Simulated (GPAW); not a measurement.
# Cu2O (Cuprite) (Pn-3m) in GPAW: further runs

The runs below take Cu2O (Cuprite) through equation of state, with vdW-DF, optPBE-vdW, rSCAN.

All numbers are computed with GPAW 26.7.0; they aren't measurements. Logs are shortened: lines on timing, memory, paths and dates and some standing lists are left out, and cuts for length are marked. The log counts tension as positive stress, the text compression.

### 1 The crystal as given

It takes space group Pn-3m (No. 224, cubic). Conventional cell: a = 4.260 Å, b = 4.260 Å, c = 4.260 Å, α = 90.00°, β = 90.00°, γ = 90.00°. Cu (site symmetry -3m) has 2 O at 1.84 Å as nearest neighbours. O (site symmetry -43m) is surrounded by 4 Cu at 1.84 Å.

### 2 Equation of state, vdW-DF

The input, run.py:

```python
from ase.eos import EquationOfState
from ase.io import Trajectory
from ase.spacegroup import crystal
from ase.units import GPa
from gpaw import GPAW, PW

# Cu 4b
# O 2a
atoms = crystal(['Cu', 'O'],
                basis=[[0.75, 0.25, 0.75],
                       [0.5, 0.5, 0.5]],
                spacegroup=224, setting=1,  # Pn-3m
                cellpar=[4.26, 4.26, 4.26, 90.0, 90.0, 90.0],
                primitive_cell=True)

traj = Trajectory('eos.traj', 'w')
volumes, energies = [], []
for x in [0.94, 0.96, 0.98, 1.0, 1.02, 1.04, 1.06]:
    a = atoms.copy()
    a.set_cell(atoms.cell * x**(1 / 3), scale_atoms=True)
    calc = GPAW(mode=PW(800),
                xc={'name': 'vdW-DF', 'backend': 'libvdwxc'},
                kpts={'size': (5, 5, 5), 'gamma': True},
                occupations={'name': 'fermi-dirac', 'width': 0.05},
                nbands=51,
                convergence={'density': 1e-05, 'energy': 1e-05},
                maxiter=150,
                txt=f'eos-{x:.2f}.txt')
    a.calc = calc
    energies.append(a.get_potential_energy(force_consistent=True))
    volumes.append(a.get_volume())
    calc.write(f'eos-{x:.2f}.gpw')
    traj.write(a)
    print(f'{x:.2f} {volumes[-1]:10.4f} A^3 {energies[-1]:14.6f} eV', flush=True)

v0, e0, B = EquationOfState(volumes, energies, eos='birchmurnaghan').fit()
print(f'V0 = {v0:.4f} A^3, E0 = {e0:.6f} eV, B0 = {B / GPa:.2f} GPa')
```

Potentials or basis: GPAW PAW data sets (gpaw-data 1.2.1), pw.

Run with:

```sh
> OMP_NUM_THREADS=1 python run.py
```

Output:

```text
__  _  _
 | _ |_)|_||  |
 |__||  | ||/\| - 26.7.0

Input parameters:
  mode=PW(ecut=800.0),
  convergence={'density': 1e-05, 'energy': 1e-05},
  kpts=MonkhorstPack(size=(5, 5, 5), gamma=True),
  maxiter=150,
  nbands=51,
  occupations=Occupations(name='fermi-dirac', width=0.05),
  xc=XC(name='vdW-DF', backend='libvdwxc')

Diagonalizing LCAO Hamiltonian
Converting LCAO to pw mode
    .---------.
   /|         |
  / | Cu      |
 *  |         |
 |  |  O CuCu |
 |  .---------.
 | /Cu       /
 |/         /
 O---------*

Atoms  # Å, Bohr magnetons
|   | symbol |        x |        y |        z |    initial magnetic moments |
|---|--------|----------|----------|----------|-----------------------------|
| 0 |     Cu | 3.129778 | 1.043259 | 3.129778 | ( 0.0000,  0.0000,  0.0000) |
| 1 |     Cu | 1.043259 | 3.129778 | 3.129778 | ( 0.0000,  0.0000,  0.0000) |
| 2 |     Cu | 1.043259 | 1.043259 | 1.043259 | ( 0.0000,  0.0000,  0.0000) |
| 3 |     Cu | 3.129778 | 3.129778 | 1.043259 | ( 0.0000,  0.0000,  0.0000) |
| 4 |      O | 2.086518 | 2.086518 | 2.086518 | ( 0.0000,  0.0000,  0.0000) |
| 5 |      O | 0.000000 | 0.000000 | 0.000000 | ( 0.0000,  0.0000,  0.0000) |

Unit cell  # Å
| periodic |        x |        y |        z |  lengths |    angles |
|----------|----------|----------|----------|----------|-----------|
|      yes | 4.173037 | 0.000000 | 0.000000 | 4.173037 | 90.000000 |
|      yes | 0.000000 | 4.173037 | 0.000000 | 4.173037 | 90.000000 |
|      yes | 0.000000 | 0.000000 | 4.173037 | 4.173037 | 90.000000 |

Number of symmetries: 24
Symmetry operations  # r_c * U_cc + t_c -> r_c
|    | kind |            matrix            |
|----|------|------------------------------|
|  0 |  E   |  1, 0, 0,  0, 1, 0,  0, 0, 1 |
|  1 |  σ   |  1, 0, 0,  0, 0, 1,  0, 1, 0 |
|  2 |  σ   |  1, 0, 0,  0, 0,-1,  0,-1, 0 |
|  3 |  C2  |  1, 0, 0,  0,-1, 0,  0, 0,-1 |
|  4 |  σ   |  0, 1, 0,  1, 0, 0,  0, 0, 1 |
|  5 |  C3  |  0, 1, 0,  0, 0, 1,  1, 0, 0 |
|  6 |  C3  |  0, 1, 0,  0, 0,-1, -1, 0, 0 |
|  7 |  S4  |  0, 1, 0, -1, 0, 0,  0, 0,-1 |
|  8 |  C3  |  0, 0, 1,  1, 0, 0,  0, 1, 0 |
|  9 |  σ   |  0, 0, 1,  0, 1, 0,  1, 0, 0 |
| 10 |  S4  |  0, 0, 1,  0,-1, 0, -1, 0, 0 |
| 11 |  C3  |  0, 0, 1, -1, 0, 0,  0,-1, 0 |
| 12 |  C3  |  0, 0,-1,  1, 0, 0,  0,-1, 0 |
| 13 |  σ   |  0, 0,-1,  0, 1, 0, -1, 0, 0 |
| 14 |  S4  |  0, 0,-1,  0,-1, 0,  1, 0, 0 |
| 15 |  C3  |  0, 0,-1, -1, 0, 0,  0, 1, 0 |
| 16 |  S4  |  0,-1, 0,  1, 0, 0,  0, 0,-1 |
| 17 |  C3  |  0,-1, 0,  0, 0, 1, -1, 0, 0 |
| 18 |  C3  |  0,-1, 0,  0, 0,-1,  1, 0, 0 |
| 19 |  σ   |  0,-1, 0, -1, 0, 0,  0, 0, 1 |
| 20 |  C2  | -1, 0, 0,  0, 1, 0,  0, 0,-1 |
| 21 |  S4  | -1, 0, 0,  0, 0, 1,  0,-1, 0 |
| 22 |  S4  | -1, 0, 0,  0, 0,-1,  0, 1, 0 |
| 23 |  C2  | -1, 0, 0,  0,-1, 0,  0, 0, 1 |

BZ-sampling:
  Number of BZ points: 125
  Number of IBZ points: 10

  Monkhorst-Pack size: [5, 5, 5]
  Monkhorst-Pack shift: [0, 0, 0]

K-points  # in reciprocal-cell coordinates
|   |                                coordinates |     weight |
|---|--------------------------------------------|------------|
| 0 | (  0.00000000,   0.00000000,   0.00000000) | 0.00800000 |
| 1 | (  0.20000000,   0.00000000,   0.00000000) | 0.04800000 |
| 2 | (  0.20000000,   0.20000000,   0.00000000) | 0.09600000 |
| 3 | (  0.20000000,   0.20000000,   0.20000000) | 0.06400000 |
| 4 | (  0.40000000,   0.00000000,   0.00000000) | 0.04800000 |
| 5 | (  0.40000000,   0.20000000,   0.00000000) | 0.19200000 |
| 6 | (  0.40000000,   0.20000000,   0.20000000) | 0.19200000 |
| 7 | (  0.40000000,   0.40000000,   0.00000000) | 0.09600000 |
| 8 | (  0.40000000,   0.40000000,   0.20000000) | 0.19200000 |
| 9 | (  0.40000000,   0.40000000,   0.40000000) | 0.06400000 |

Plane wave coefficients: 3759
Cutoff: 800.0 eV

Spin-components: 1 (collinear spins)
Bands:           51
Projectors:      34
Spin-degeneracy: 2
Datatype:        complex128

Parallelization:
  kpt:    1
  domain: 1
  band:   1

Density:
  Valence electrons: 56.0
  Components: 1
  Grid points: [28 28 28]
  Charge: 0.0  # |e|

Potential:
  Grid points: [28 28 28]

species:
  Cu:
    name:    Copper
    Z:       29.0
    valence: 11
    core:    18
    charge:  0.0  # [|e|]
    compensation charges:
      type: gauss
      rc: 0.33  # [Å]
      lmax: 2
    cutoffs:
      filter: 2.06  # [Å]
      core: 2.43  # [Å]
    projectors
    | kind |    occ | energy [eV] | rcut [Å] |
    |------|--------|-------------|----------|
    |   4s |  1.000 |      -4.507 |    1.164 |
    |   4p |  0.000 |      -0.684 |    1.164 |
    |   3d | 10.000 |      -4.958 |    1.058 |
    |    s |        |      22.704 |    1.164 |
    |    p |        |      26.527 |    1.164 |
    |    d |        |      22.253 |    1.058 |

    Using partial waves for Cu as LCAO basis

  O:
    name:    Oxygen
    Z:       8.0
    valence: 6
    core:    2
    charge:  0.0  # [|e|]
    compensation charges:
      type: gauss
      rc: 0.21  # [Å]
      lmax: 2
    cutoffs:
      filter: 1.17  # [Å]
      core: 0.83  # [Å]
    projectors
    | kind |    occ | energy [eV] | rcut [Å] |
    |------|--------|-------------|----------|
    |   2s |  2.000 |     -23.998 |    0.688 |
    |   2p |  4.000 |      -8.969 |    0.598 |
    |    s |        |       3.214 |    0.688 |
    |    p |        |      18.243 |    0.598 |
    |    d |        |       0.000 |    0.619 |

    Using partial waves for O as LCAO basis

Reference energy: -184187.085538  # eV

eigensolver:
  PPCG
  Converge bands: occupied
  niter=2

density mixing:
  MSR1-Mixer
  Pratt-step length: 0.05
  Maximum mixing coefficient: 0.75
  Old densities: 10
  SVD Regularization: 0.005
  Good broyden scale: 1.0
  Trust region scale: 1.0
  Backstep threshold: 4.0
  History deletion threshold: 6.0
  Fourier metric: weight=20.0, sigma=0.015

occupation numbers:
  Fermi-Dirac:
    width: 0.0500  # eV

poisson solver:
  ecut: 6400.0  # eV

xc functional:
  name: vdW-DF with libvdwxc
  Mode: serial
  Semilocal: GGA_X_PBE_R+LDA_C_PW with 2 nearest neighbor stencil
  Local blocksize: 56 x 56 x 56
  PAW datasets: revPBE

convergence criteria:
[... 6 lines left out ...]
|iter     | |      energy | eigst |  dens |
|---------|-|-------------|-------|-------|
|iter:   1| | -170.803823 | +0.41 |       |
|iter:   2| | -168.818254 | -1.59 | -1.03 |
|iter:   3| | -165.258798 | -1.22 | -1.12 |
|iter:   4| | -165.205589 | -2.91 | -1.75 |
|iter:   5| | -165.188221 | -3.21 | -1.92 |
|iter:   6| | -165.186507 | -3.98 | -2.50 |
|iter:   7| | -165.186514 | -5.60 | -3.15 |
|iter:   8| | -165.186554c| -5.53 | -3.51 |
|iter:   9| | -165.186549c| -6.69 | -4.04 |
|iter:  10| | -165.186550c| -8.01c| -4.45 |
|iter:  11| | -165.186550c| -7.95c| -4.74 |
|iter:  12| | -165.186550c| -9.15c| -5.83c|

Converged in 12 steps
Energy contributions relative to reference atoms: (reference = -184187.085538)

Energy contributions:
  Kinetic:          44.589497
  Coulomb:         -46.360340
  Zero:              0.442985
  External:          0.000000
  Xc:             -163.858688
  Entropy:          -0.000008
  Spinorbit:         0.000000
  ----------------------------
  Free energy:    -165.186554
  Extrapolated:   -165.186550

dipole moment: (-11.679414, -11.679414, -11.679414)  # |e|*Ang

Fermi level: 6.571
Eigenvalues  # (at kpt = [0.000, 0.000, 0.000])
| band index |      eig [eV] | occ [0-2] |
|------------|---------------|-----------|
|          0 |       -14.391 |     2.000 |
|        ... |               |           |
|         20 |         4.153 |     2.000 |
|         21 |         4.153 |     2.000 |
|         22 |         4.350 |     2.000 |
|         23 |         4.350 |     2.000 |
|         24 |         4.350 |     2.000 |
|         25 |         6.117 |     2.000 |
[... 8 lines left out ...]
|         34 |        15.756 |     0.000 |
|         35 |        15.756 |     0.000 |
|        ... |               |           |
|         50 |        30.429 |     0.000 |

Gap: 0.831 eV
Transition (v -> c):
  (s=0, k=0, n=27, [0.00, 0.00, 0.00]) -> (s=0, k=0, n=28, [0.00, 0.00, 0.00])
No difference between direct/indirect transitions
# Writing to eos-0.94.gpw (mode='')
```

It took 5.8 min on 1 thread of Arm Neoverse V1, shared host; peak memory 0.44 GiB.

Results:

- Equilibrium volume: 14.53 Å³/atom (rough: see the caveat)
- Bulk modulus: 89 GPa (rough)

Energy against volume, from the lowest point:
| volume (Å³/atom) | energy (meV/atom) |
| --- | --- |
| 12.112 | 141.67 |
| 12.369 | 104.72 |
| 12.627 | 73.90 |
| 12.885 | 48.53 |
| 13.142 | 28.15 |
| 13.400 | 11.93 |
| 13.658 | 0.00 |

Caveat: with these Cu and Au data sets, volumes or pressures lay over 1.5 % or 2 GPa off other programs in two to four cells of ten; the minimum lies near or beyond the end of the volumes run; the PAW data sets were made with another functional, which shifts forces and pressure a little; the run has no spin polarisation.

### 3 Equation of state, optPBE-vdW

Edit run.py of step 2 so:

```diff
@@ -1,4 +1,3 @@
 from ase.eos import EquationOfState
-from ase.io import Trajectory
-from ase.spacegroup import crystal
+from ase.io import Trajectory, read
 from ase.units import GPa
@@ -6,10 +5,3 @@
 
-# Cu 4b
-# O 2a
-atoms = crystal(['Cu', 'O'],
-                basis=[[0.75, 0.25, 0.75],
-                       [0.5, 0.5, 0.5]],
-                spacegroup=224, setting=1,  # Pn-3m
-                cellpar=[4.26, 4.26, 4.26, 90.0, 90.0, 90.0],
-                primitive_cell=True)
+atoms = read('POSCAR')
 
@@ -21,3 +13,3 @@
     calc = GPAW(mode=PW(800),
-                xc={'name': 'vdW-DF', 'backend': 'libvdwxc'},
+                xc={'name': 'optPBE-vdW', 'backend': 'libvdwxc'},
                 kpts={'size': (5, 5, 5), 'gamma': True},
```

The input, POSCAR:

```
Cu2O
1.0
    4.2600000000      0.0000000000      0.0000000000
    0.0000000000      4.2600000000      0.0000000000
    0.0000000000      0.0000000000      4.2600000000
Cu O
4 2
Direct
    0.7500000000      0.2500000000      0.7500000000
    0.7500000000      0.7500000000      0.2500000000
    0.2500000000      0.7500000000      0.7500000000
    0.2500000000      0.2500000000      0.2500000000
    0.5000000000      0.5000000000      0.5000000000
    0.0000000000      0.0000000000      0.0000000000
```

Potentials or basis: GPAW PAW data sets (gpaw-data 1.2.1), pw.

Run with:

```sh
> OMP_NUM_THREADS=1 python run.py
```

It took 1.9 min on 1 thread of AMD EPYC 9R45 (Zen 5), shared host; peak memory 0.45 GiB.

The run converged. Its results:

| Property | Result |
| --- | --- |
| Equilibrium volume | 13.93 Å³/atom (rough: see the caveat) |
| Bulk modulus | 101 GPa (rough) |

Energy against volume, from the lowest point:
```csv
volume (Å³/atom),energy (meV/atom)
12.112,96.05
12.369,67.37
12.627,44.53
12.885,26.87
13.142,13.93
13.400,4.97
13.658,0.00
```

Caveat: with these Cu and Au data sets, volumes or pressures lay over 1.5 % or 2 GPa off other programs in two to four cells of ten; the minimum lies near or beyond the end of the volumes run; the PAW data sets were made with another functional, which shifts forces and pressure a little; the run has no spin polarisation.

(Continued in part 2 of 2.)
